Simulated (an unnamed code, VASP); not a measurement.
## Two plane-wave programs on Ag

INCAR

```
PREC = Accurate
ENCUT = 520
EDIFF = 1E-7
ISMEAR = 0
SIGMA = 0.15
LREAL = False
LASPH = True
NELM = 80
ALGO = Fast
ISIF = 2
LWAVE = False
LCHARG = False
GGA = PS
NBANDS = 18
```

File KPOINTS:

```
Automatic mesh
0
Gamma
  16 16 12
```

File POSCAR:

```
Ag
1.0
    0.0000000000     -2.0431000000     -2.0431000000
    0.0000000000      2.0431000000     -2.0431000000
    4.0862000000      0.0000000000      0.0000000000
Ag
2
Direct
    0.5000000000      0.5000000000      0.5000000000
    0.0000000000      0.0000000000      0.0000000000
```

Input for the unnamed code:

```yaml
crystal:
  lattice:
    - [0.0, -2.0431, -2.0431]
    - [0.0, 2.0431, -2.0431]
    - [4.0862, 0.0, 0.0]
  atoms:
    - { symbol: Ag, position: [0.5, 0.5, 0.5] }
    - { symbol: Ag, position: [0.0, 0.0, 0.0] }
basis:
  ecutwfc: 420
kpoints:
  mp_grid: { grid: [16, 16, 12] }
hamiltonian:
  xc: pbesol
scf:
  occupations: { method: gaussian, width: 0.15 }
output:
  forces: true
  stress: true
  eigenvalues: true
```

Alike in both runs: task single point; functional PBEsol; k mesh 16 × 16 × 12; occupations gaussian, width 0.15 eV; no spin polarisation.

|  | VASP | unnamed code |
| --- | --- | --- |
| version | VASP 6.6.1 | unnamed code |
| potentials or method | VASP PAW PBE potentials, release 64 (Ag) | scalar-relativistic, plane waves, PAW |
| plane-wave cutoff (eV) | 520 | 420 |
| valence electrons in the cell | 22 | 38 |

VASP gave:

| Item | Value |
| --- | --- |
| gap on the k mesh at the Fermi level (eV) | none |
| pressure (GPa) | -2.8 |

Problem. Which values does the unnamed code return?

Solution. gap on the k mesh at the Fermi level (eV): none; pressure (GPa): -2.7.

A gap of «none» marks a metal or a gap that the smearing closes. With one functional, cell and mesh, what is left measures potentials, basis and numerics. The two sets of potentials don't hold the same shells in valence.

Caveats: the PAW data sets were made with another functional, which shifts forces and pressure a little (VASP); the run breaks the cell's symmetry a little (VASP).

Time and hardware:

|  | unnamed code | VASP |
| --- | --- | --- |
| wall time | 4.1 s | not given |
| run on | 2 threads | 1 core |
| processor | Arm Neoverse V2 | AMD EPYC 7R13 (Zen 3) |
| launch command | `dft run input.yaml --threads 2 --pin off --max-ram 5120MiB --backend cpu --events-out ev --progress --plain --runs-dir out` | `mpirun -np 1 vasp_std > vasp.out` |

Each run was timed once on a host shared with other jobs, which can slow it. A time includes anything else that the run computed. The unnamed code was a development build. These times show the scale of the cost.
